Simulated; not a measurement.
# TiPbO3: the cost of one run

Program: an electronic-structure code. Level of theory: DFT PBE, scalar-relativistic, plane waves, PAW. These are calculated values, not measurements.

That is the level of the relaxation; later steps name their own.

2 further runs of the same task are left out: 2 set aside as unsound or not needed.

### Step 1. The starting structure

The structure is tetragonal, space group P4mm (No. 99). The conventional cell has a = 3.839 Å, b = 3.839 Å, c = 4.779 Å, α = 90.00°, β = 90.00°, γ = 90.00°. Ti (site symmetry 4mm) is surrounded by 5 O at 1.74 to 1.99 Å. Around Pb (site symmetry 4mm) lie 4 O at 2.48 Å. O (site symmetry 4mm) is surrounded by 1 Ti at 1.74 Å. Around O (site symmetry 2mm) lie 2 Ti at 1.99 Å and 2 Pb at 2.48 Å.

As a file:

```
Ti Pb O
1.0
     3.83936    0.00000    0.00000
     0.00000    3.83936    0.00000
     0.00000    0.00000    4.77895
Ti Pb O
1 1 3
Direct
  0.50000 0.50000 0.51640
  0.00000 0.00000 0.95751
  0.50000 0.50000 0.15229
  0.50000 0.00000 0.62750
  0.00000 0.50000 0.62750
```

This cell was relaxed beforehand with the same method: volume 14.09 Å³/atom, gap on the mesh 1.97 eV.

### Step 2. Band edges over the whole zone

input.yaml reads:

```yaml
crystal:
  lattice:
    - [3.8393645646, 0.0, 0.0]
    - [0.0, 3.8393645646, 0.0]
    - [0.0, 0.0, 4.7789542676]
  atoms:
    - { symbol: Ti, position: [0.5, 0.5, 0.5163978114] }
    - { symbol: Pb, position: [0.0, 0.0, -0.0424875746] }
    - { symbol: O, position: [0.5, 0.5, 0.1522906962] }
    - { symbol: O, position: [0.5, 0.0, 0.6274995335] }
    - { symbol: O, position: [0.0, 0.5, 0.6274995335] }
basis:
  ecutwfc: 420
kpoints:
  mp_grid: { grid: [8, 8, 6] }
  band_path: { path: [VBM, CBM], npoints: 2 }
hamiltonian:
  xc: pbe
scf:
  occupations: { method: gaussian, width: 0.02 }
output:
  forces: true
  stress: true
  eigenvalues: true
```

Command:

```bash
> dft run input.yaml --threads 2 --pin off --max-ram 5120MiB --backend cpu --events-out ev --progress --plain --runs-dir out
```

Q: Estimate wall time and peak memory on 2 threads of Arm Neoverse V2, shared host.

About 19 s, with a peak of 0.38 GiB.
